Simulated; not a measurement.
# CH₂F₂ on several surfaces: where does it stick?

Plane-wave DFT, PBE+D3(BJ), scalar-relativistic PAW potentials, cutoff 420 eV, no spin-orbit coupling; no spin polarisation. One CH₂F₂ on the relaxed slab of each surface, relaxed from 2 to 3 starts; the lowest end is kept. E_ads counts from the clean slab and the free molecule, negative is bound, no zero-point or thermal terms.

```tsv
surface	area per molecule (Å²)	slab thickness (Å)
TaC (Fm-3m)(111), top plane Ta	34	6.4
SnO₂ (P4_2/mnm)(110), top plane O	44	6.0
WC (P-6m2)(100), top plane W	33	5.9
```

Q: Order the surfaces by binding, and say what becomes of the molecule.

A:
| surface | E_ads (eV) | ends as | lowest atom over the slab (Å) |
| --- | --- | --- | --- |
| SnO₂ (P4_2/mnm)(110), top plane O | -0.64 | one piece | 1.10 |
| TaC (Fm-3m)(111), top plane Ta | -0.42 | one piece | 2.41 |
| WC (P-6m2)(100), top plane W | -0.25 | one piece | 2.89 |

Q: What does that mean for selective growth or etching at 600 K?

A: Where it stays in one piece the residence time is τ = 10⁻¹³ s × exp(−E_ads/k_BT): SnO₂ (P4_2/mnm)(110), top plane O 10^-8 s, TaC (Fm-3m)(111), top plane Ta 10^-9 s, WC (P-6m2)(100), top plane W 10^-11 s. The spread of 0.39 eV between the strongest and the weakest surface is 8 k_BT, which favours SnO₂ (P4_2/mnm)(110), top plane O. Selectivity in a process also hangs on barriers, coverage, defects and the groups that really cover the surface; few starts were tried, so lower ends can exist.

Spin-orbit coupling, left out, matters for the members with heavy elements. Spin was left out for WC (P-6m2)(100), top plane W, where a magnetic state may lie lower. Slabs are thin, meshes coarse (errors of a tenth or two of an eV), and their faces ideal or simply closed, not reconstructed as in a reactor.

Cost: about 430 core-minutes for the runs cited, on AMD EPYC 9R45 (Zen 5), Intel Xeon 6975P-C (Granite Rapids), Arm Neoverse N1 (shared hosts).